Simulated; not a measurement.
Predict the output of the script below (the DFT code, driven from Python).

Contents of `pr2mg.cif`:
```cif
data_Pr2Mg
_cell_length_a 6.946971
_cell_length_b 6.946971
_cell_length_c 6.946971
_cell_angle_alpha 147.30424
_cell_angle_beta 147.30424
_cell_angle_gamma 46.91351
_symmetry_space_group_name_H-M 'P 1'
_symmetry_Int_Tables_number 1
loop_
_symmetry_equiv_pos_as_xyz
'x, y, z'
loop_
_atom_site_label
_atom_site_type_symbol
_atom_site_fract_x
_atom_site_fract_y
_atom_site_fract_z
Pr1 Pr    0.653844    0.653844    0.000000
Pr2 Pr    0.346156    0.346156    0.000000
Mg3 Mg    0.000000    0.000000    0.000000
```

`convert_pr2mg.py`
```python
"""Write the input file for Pr2Mg without running it."""

import dft
from ase.io import read

atoms = read("pr2mg.cif")
xtal = dft.Crystal.from_ase(atoms).moments(Pr=2)

calculation = (
    xtal.calculation()
    .functional("r2scan")
    .pseudopotentials("paw")
    .kpoints(mesh=(8, 8, 8))
    .occupations("Fermi-Dirac", width=0.1)
    .spin("collinear")  # two spin channels
    .relax(cell=True, pressure=2)
)
print(calculation.to_yaml(atoms="all"))
```

Output of `python convert_pr2mg.py`:
```text
crystal:
  lattice:
    - [6.946971, 0.0, 0.0]
    - [4.7454869136725355, 5.073535259264856, 0.0]
    - [-5.8462287142151785, -2.536767524355449, 2.765289573137408]
  atoms:
    - { symbol: Pr, position: [0.6538440000000003, 0.6538439999999999, 0.0] }
    - { symbol: Pr, position: [0.346156, 0.346156, 0.0] }
    - { symbol: Mg, position: [0.0, 0.0, 0.0] }
kpoints:
  mp_grid:
    grid: [8, 8, 8]
hamiltonian:
  xc: r2scan
  pseudopotentials:
    kind: paw
magnetization:
  spin_polarized: true
  per_species:
    Pr: 2.0
scf:
  occupations:
    method: fermi_dirac
    width: 0.1
relax:
  cell:
    p_target: 2.0
```

The input is only written out: it wasn't run, and its settings aren't tested. The structure comes from a database and needn't be a stable phase.

Run time: the run behind this (3 atoms in its input) took 0.9 s (wall time) on one thread of Intel Xeon Platinum 8259CL (Skylake/Cascade Lake). The host was shared, so the time is rough. The program was a development build.
